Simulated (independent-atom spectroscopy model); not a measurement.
Electron backscattering and penetration of Co₂P

Material: Co₂P, density 7.543 g/cm³ (from a cell in the Crystallography Open Database). Monte Carlo simulation with 6000 electron tracks, free-atom Dirac elastic cross sections and the Joy-Luo stopping power; no straggling, secondaries or channelling.

Input settings:

```yaml
task: "sem"
elements: ["Co", "P"]
counts: [2, 1]
density: 7.543   # g/cm^3
beam_energy: [5, 15, 30]   # keV
tilt: 0   # deg
```

Beam tilt 0° from the normal.

```tsv
beam (keV)	backscatter coefficient	mean exit energy / beam energy	depth holding 99 % of tracks (nm)	median deposition depth (nm)	radius holding 90 % of exits (nm)
5	0.26	0.66	120	40	68
15	0.26	0.66	740	240	440
30	0.26	0.67	2400	790	1400
```

Run: 1.8 s of CPU time on 1 thread of Intel(R) Xeon(R) Processor @ 2.60GHz (shared host), peak memory 0.87 GiB.
